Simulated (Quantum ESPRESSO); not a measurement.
# MnPt3 (P1) in Quantum ESPRESSO: single point with PBEsol

Aim: the single point of MnPt3 with PBEsol.

Program: Quantum ESPRESSO 7.5. These are calculated values, not measurements. Logs are shortened: lines on timing, memory, paths and dates and some standing lists are left out, and cuts for length are marked.

### 1 The cell of the first run

The typed cell holds 4 atoms: a = 3.900 Å, b = 3.900 Å, c = 3.900 Å, α = 90.00°, β = 90.00°, γ = 90.00°.

### 2 Single point, PBEsol, collinear spin, ferromagnetic start (atoms moved at random, drawn with an rms of 0.05 Å)

The input, pw.in:

```
&CONTROL
  calculation = 'scf'
  prefix = 'pwscf'
  outdir = './tmp'
  pseudo_dir = './pseudo'
  tprnfor = .true.
  tstress = .true.
  disk_io = 'nowf'
/
&SYSTEM
  ibrav = 0
  nat = 4
  ntyp = 2
  ecutwfc = 45
  ecutrho = 360
  nbnd = 45
  occupations = 'smearing'
  smearing = 'fd'
  degauss = 0.00367493
  nspin = 2
  starting_magnetization(1) = 0
  starting_magnetization(2) = 0.2667
/
&ELECTRONS
  conv_thr = 8d-10
  electron_maxstep = 120
  mixing_beta = 0.3
/
ATOMIC_SPECIES
Pt   195.0840 pt_pbesol_v1.4.uspp.F.UPF
Mn    54.9380 mn_pbesol_v1.5.uspp.F.UPF
CELL_PARAMETERS angstrom
   3.9000000000    0.0000000000    0.0000000000
   0.0000000000    3.9000000000    0.0000000000
   0.0000000000    0.0000000000    3.9000000000
ATOMIC_POSITIONS crystal
Pt     0.5050810000    0.4934530000    0.0034960000
Pt     0.5034090000   -0.0146590000    0.5038460000
Pt    -0.0059260000    0.5013850000    0.5078790000
Mn    -0.0006660000   -0.0054110000    0.0120760000
K_POINTS automatic
7 7 7 0 0 0
```

Potentials or basis: GBRV 1.5 PBEsol.

Launch:

```bash
$ OMP_NUM_THREADS=1 mpirun -n 2 pw.x -nk 2 -in pw.in > pw.out
```

pw.out:

```text
This program is part of the open-source Quantum ESPRESSO suite
     for quantum simulation of materials; please cite
         "P. Giannozzi et al., J. Phys.:Condens. Matter 21 395502 (2009);
         "P. Giannozzi et al., J. Phys.:Condens. Matter 29 465901 (2017);
         "P. Giannozzi et al., J. Chem. Phys. 152 154105 (2020);
     in publications or presentations arising from this work. More details at

     K-points division:     npool     =       2
     Subspace diagonalization in iterative solution of the eigenvalue problem:
     a serial algorithm will be used

     G-vector sticks info
     --------------------
     sticks:   dense  smooth     PW     G-vecs:    dense   smooth      PW
     Sum        1565     777    241                46297    16279    2721

     Using Slab Decomposition

     bravais-lattice index     =            0
     lattice parameter (alat)  =       7.3699  a.u.
     unit-cell volume          =     400.3045 (a.u.)^3
     number of atoms/cell      =            4
     number of atomic types    =            2
     number of electrons       =        63.00
     number of Kohn-Sham states=           45
     kinetic-energy cutoff     =      45.0000  Ry
     charge density cutoff     =     360.0000  Ry
     scf convergence threshold =      8.0E-10
     mixing beta               =       0.3000
     number of iterations used =            8  plain     mixing
     Exchange-correlation= SLA  PW   PSX  PSC
                           (   1   4  10   8   0   0   0)

     celldm(1)=   7.369932  celldm(2)=   0.000000  celldm(3)=   0.000000
     celldm(4)=   0.000000  celldm(5)=   0.000000  celldm(6)=   0.000000

     crystal axes: (cart. coord. in units of alat)
               a(1) = (   1.000000   0.000000   0.000000 )
               a(2) = (   0.000000   1.000000   0.000000 )
               a(3) = (   0.000000   0.000000   1.000000 )

     reciprocal axes: (cart. coord. in units 2 pi/alat)
               b(1) = (  1.000000  0.000000  0.000000 )
               b(2) = (  0.000000  1.000000  0.000000 )
               b(3) = (  0.000000  0.000000  1.000000 )

     PseudoPot. # 1 for Pt read from file:
     pt_pbesol_v1.4.uspp.F.UPF
     Pseudo is Ultrasoft + core correction, Zval = 16.0
     Generated by new atomic code, or converted to UPF format
     Using radial grid of  985 points,  6 beta functions with:
                l(1) =   0
                l(2) =   0
                l(3) =   1
                l(4) =   1
                l(5) =   2
                l(6) =   2
     Q(r) pseudized with  8 coefficients,  rinner =    1.300   1.300   1.300
                                                       1.300   1.300

     PseudoPot. # 2 for Mn read from file:
     mn_pbesol_v1.5.uspp.F.UPF
     Pseudo is Ultrasoft + core correction, Zval = 15.0
     Generated by new atomic code, or converted to UPF format
     Using radial grid of  859 points,  6 beta functions with:
                l(1) =   0
                l(2) =   0
                l(3) =   1
                l(4) =   1
                l(5) =   2
                l(6) =   2
     Q(r) pseudized with  8 coefficients,  rinner =    0.950   0.950   0.950
                                                       0.950   0.950

     atomic species   valence    mass     pseudopotential
     Pt               16.00   195.08400     Pt( 1.00)
     Mn               15.00    54.93800     Mn( 1.00)

     Starting magnetic structure
     atomic species   magnetization
     Pt              0.000
     Mn              0.267

     No symmetry found

   Cartesian axes

     site n.     atom                  positions (alat units)
         1        Pt     tau(   1) = (   0.5050810   0.4934530   0.0034960  )
         2        Pt     tau(   2) = (   0.5034090  -0.0146590   0.5038460  )
         3        Pt     tau(   3) = (  -0.0059260   0.5013850   0.5078790  )
         4        Mn     tau(   4) = (  -0.0006660  -0.0054110   0.0120760  )

     number of k points=   172  Fermi-Dirac smearing, width (Ry)=  0.0037

     Number of k-points >= 100: set verbosity='high' to print them.

     Dense  grid:    46297 G-vectors     FFT dimensions: (  45,  45,  45)

     Smooth grid:    16279 G-vectors     FFT dimensions: (  32,  32,  32)

     Check: negative core charge=   -0.000006
     Generating pointlists ...
     new r_m :   0.2843 (alat units)  2.0952 (a.u.) for type    1
     new r_m :   0.2881 (alat units)  2.1234 (a.u.) for type    2

     Initial potential from superposition of free atoms

     starting charge      60.9999, renormalised to      63.0000

     negative rho (up, down):  2.819E-01 2.821E-01
     Starting wfcs are   49 randomized atomic wfcs

     Self-consistent Calculation

     iteration #  1     ecut=    45.00 Ry     beta= 0.30
     Davidson diagonalization with overlap
     ethr =  1.00E-02,  avg # of iterations =  4.0

     negative rho (up, down):  2.693E-01 2.678E-01

     total energy              =    -842.28165601 Ry
     estimated scf accuracy    <       4.29762402 Ry

     total magnetization       =     3.80 Bohr mag/cell
     absolute magnetization    =     3.85 Bohr mag/cell

     iteration #  2     ecut=    45.00 Ry     beta= 0.30
     Davidson diagonalization with overlap
     ethr =  6.82E-03,  avg # of iterations =  1.9

     negative rho (up, down):  2.689E-01 2.671E-01

     total energy              =    -842.11833320 Ry
     estimated scf accuracy    <       4.86456642 Ry

     total magnetization       =     2.75 Bohr mag/cell
     absolute magnetization    =     2.80 Bohr mag/cell

     iteration #  3     ecut=    45.00 Ry     beta= 0.30
     Davidson diagonalization with overlap
     ethr =  6.82E-03,  avg # of iterations =  1.7

     negative rho (up, down):  2.648E-01 2.618E-01

     total energy              =    -842.51781558 Ry
     estimated scf accuracy    <       3.23449816 Ry

     total magnetization       =     3.14 Bohr mag/cell
     absolute magnetization    =     3.25 Bohr mag/cell

     iteration #  4     ecut=    45.00 Ry     beta= 0.30
     Davidson diagonalization with overlap
     ethr =  5.13E-03,  avg # of iterations =  1.0

     negative rho (up, down):  2.645E-01 2.612E-01

     total energy              =    -842.81436794 Ry
     estimated scf accuracy    <       0.14784587 Ry

     total magnetization       =     3.75 Bohr mag/cell
     absolute magnetization    =     3.87 Bohr mag/cell

     iteration #  5     ecut=    45.00 Ry     beta= 0.30
     Davidson diagonalization with overlap
     ethr =  2.35E-04,  avg # of iterations =  1.3

     negative rho (up, down):  2.637E-01 2.595E-01

     total energy              =    -842.82926573 Ry
     estimated scf accuracy    <       0.01301149 Ry

     total magnetization       =     4.08 Bohr mag/cell
     absolute magnetization    =     4.21 Bohr mag/cell

     iteration #  6     ecut=    45.00 Ry     beta= 0.30
     Davidson diagonalization with overlap
     ethr =  2.07E-05,  avg # of iterations =  3.8

     negative rho (up, down):  2.629E-01 2.579E-01

     total energy              =    -842.83241218 Ry
     estimated scf accuracy    <       0.02048519 Ry

     total magnetization       =     4.07 Bohr mag/cell
     absolute magnetization    =     4.23 Bohr mag/cell

     iteration #  7     ecut=    45.00 Ry     beta= 0.30
     Davidson diagonalization with overlap
     ethr =  2.07E-05,  avg # of iterations =  1.0

     negative rho (up, down):  2.629E-01 2.578E-01

     total energy              =    -842.83310678 Ry
     estimated scf accuracy    <       0.00522543 Ry

     total magnetization       =     4.17 Bohr mag/cell
     absolute magnetization    =     4.38 Bohr mag/cell

     iteration #  8     ecut=    45.00 Ry     beta= 0.30
     Davidson diagonalization with overlap
     ethr =  8.29E-06,  avg # of iterations =  1.8

     negative rho (up, down):  2.630E-01 2.578E-01

     total energy              =    -842.83310989 Ry
     estimated scf accuracy    <       0.00211494 Ry

     total magnetization       =     4.19 Bohr mag/cell
     absolute magnetization    =     4.40 Bohr mag/cell

     iteration #  9     ecut=    45.00 Ry     beta= 0.30
     Davidson diagonalization with overlap
     ethr =  3.36E-06,  avg # of iterations =  3.2

     negative rho (up, down):  2.631E-01 2.578E-01

     total energy              =    -842.83313104 Ry
     estimated scf accuracy    <       0.00068992 Ry

     total magnetization       =     4.20 Bohr mag/cell
     absolute magnetization    =     4.41 Bohr mag/cell

     iteration # 10     ecut=    45.00 Ry     beta= 0.30
     Davidson diagonalization with overlap
     ethr =  1.10E-06,  avg # of iterations =  1.8

     negative rho (up, down):  2.632E-01 2.578E-01

     total energy              =    -842.83318076 Ry
     estimated scf accuracy    <       0.00004558 Ry

     total magnetization       =     4.21 Bohr mag/cell
     absolute magnetization    =     4.44 Bohr mag/cell

     iteration # 11     ecut=    45.00 Ry     beta= 0.30
     Davidson diagonalization with overlap
     ethr =  7.23E-08,  avg # of iterations =  1.5

     negative rho (up, down):  2.632E-01 2.578E-01

     total energy              =    -842.83318381 Ry
     estimated scf accuracy    <       0.00000440 Ry

     total magnetization       =     4.21 Bohr mag/cell
     absolute magnetization    =     4.44 Bohr mag/cell

     iteration # 12     ecut=    45.00 Ry     beta= 0.30
     Davidson diagonalization with overlap
     ethr =  6.98E-09,  avg # of iterations =  1.1

     negative rho (up, down):  2.632E-01 2.578E-01

     total energy              =    -842.83318363 Ry
     estimated scf accuracy    <       0.00000244 Ry

     total magnetization       =     4.21 Bohr mag/cell
     absolute magnetization    =     4.44 Bohr mag/cell

     iteration # 13     ecut=    45.00 Ry     beta= 0.30
     Davidson diagonalization with overlap
     ethr =  3.87E-09,  avg # of iterations =  1.2

     negative rho (up, down):  2.632E-01 2.578E-01

     total energy              =    -842.83318386 Ry
     estimated scf accuracy    <       0.00000013 Ry

     total magnetization       =     4.21 Bohr mag/cell
     absolute magnetization    =     4.44 Bohr mag/cell

     iteration # 14     ecut=    45.00 Ry     beta= 0.30
     Davidson diagonalization with overlap
     ethr =  1.98E-10,  avg # of iterations =  2.4

     negative rho (up, down):  2.632E-01 2.578E-01

     total energy              =    -842.83318391 Ry
     estimated scf accuracy    <       0.00000002 Ry

     total magnetization       =     4.21 Bohr mag/cell
     absolute magnetization    =     4.44 Bohr mag/cell

     iteration # 15     ecut=    45.00 Ry     beta= 0.30
     Davidson diagonalization with overlap
     ethr =  2.82E-11,  avg # of iterations =  2.3

     negative rho (up, down):  2.632E-01 2.578E-01

     total energy              =    -842.83318391 Ry
     estimated scf accuracy    <          2.3E-09 Ry

     total magnetization       =     4.21 Bohr mag/cell
     absolute magnetization    =     4.44 Bohr mag/cell

     iteration # 16     ecut=    45.00 Ry     beta= 0.30
     Davidson diagonalization with overlap
     ethr =  3.61E-12,  avg # of iterations =  3.0

     negative rho (up, down):  2.632E-01 2.578E-01

     Magnetic moment per site  (integrated on atomic sphere of radius R)
     atom   1 (R=0.284)  charge= 13.7909  magn=  0.1510
     atom   2 (R=0.284)  charge= 13.7927  magn=  0.1507
     atom   3 (R=0.284)  charge= 13.7926  magn=  0.1505
     atom   4 (R=0.288)  charge= 13.6093  magn=  3.7399

     End of self-consistent calculation

     Number of k-points >= 100: set verbosity='high' to print the bands.

     the Fermi energy is    20.6512 ev

!    total energy              =    -842.83318392 Ry
     estimated scf accuracy    <          6.4E-10 Ry
     smearing contrib. (-TS)   =      -0.00175260 Ry
     internal energy E=F+TS    =    -842.83143132 Ry

     The total energy is F=E-TS. E is the sum of the following terms:
     one-electron contribution =    -158.57412598 Ry
     hartree contribution      =     129.52431333 Ry
     xc contribution           =    -196.44350109 Ry
     ewald contribution        =    -617.33811759 Ry

     total magnetization       =     4.22 Bohr mag/cell
     absolute magnetization    =     4.44 Bohr mag/cell

     convergence has been achieved in  16 iterations

     negative rho (up, down):  2.632E-01 2.578E-01

     Forces acting on atoms (cartesian axes, Ry/au):

     atom    1 type  1   force =    -0.01472134   -0.00845314    0.00549381
     atom    2 type  1   force =    -0.01240500    0.02694732    0.00338138
     atom    3 type  1   force =     0.02273658   -0.02082983   -0.00284146
     atom    4 type  2   force =     0.00438977    0.00233565   -0.00603372

     Total force =     0.047221     Total SCF correction =     0.000021

     Computing stress (Cartesian axis) and pressure

     negative rho (up, down):  2.632E-01 2.578E-01
          total   stress  (Ry/bohr**3)                   (kbar)     P=      -53.09
  -0.00035357  -0.00001806  -0.00000743          -52.01       -2.66       -1.09
  -0.00001806  -0.00036240  -0.00000281           -2.66      -53.31       -0.41
  -0.00000743  -0.00000281  -0.00036679           -1.09       -0.41      -53.96

=------------------------------------------------------------------------------=
   JOB DONE.
=------------------------------------------------------------------------------=
```

It took 4.9 min on 2 MPI ranks of Arm Neoverse V1, shared host; peak memory 0.76 GiB.

Results:

* Free energy: -11467.3297 eV
* Pressure: -5.3 GPa
* Largest force: 0.796 eV/Å
* Band gap on the k mesh: none (metal or under the smearing width)
* Net moment: 4.22 μB per cell
* Absolute moment: 4.44 μB per cell
* Site moments: Pt +0.15; Mn +3.74 μB
* Valence electrons inside the program's atomic spheres: Pt 13.79; Mn 13.61

Forces on the atoms (eV/Å):
```
Pt  -0.379 -0.217  0.141
Pt  -0.319  0.693  0.087
Pt   0.585 -0.536 -0.073
Mn   0.113  0.060 -0.155
```

Levels at points of the mesh, in eV from the Fermi level:
Spin up:
| k point | band 32 | band 33 | band 34 | band 35 | band 36 | band 37 |
| --- | --- | --- | --- | --- | --- | --- |
| (0.00, 0.00, 0.00) | 0.52 | 0.53 | 0.54 | 1.68 | 1.69 | 1.70 |
Spin down:
```csv
k point,band 26,band 27,band 28,band 29,band 30,band 31,band 32,band 33
"(0.00, 0.00, 0.00)",0.21,0.67,0.67,0.68,1.88,1.91,1.92,2.21
```

The run has no spin-orbit coupling, so splittings on Pt are missing.
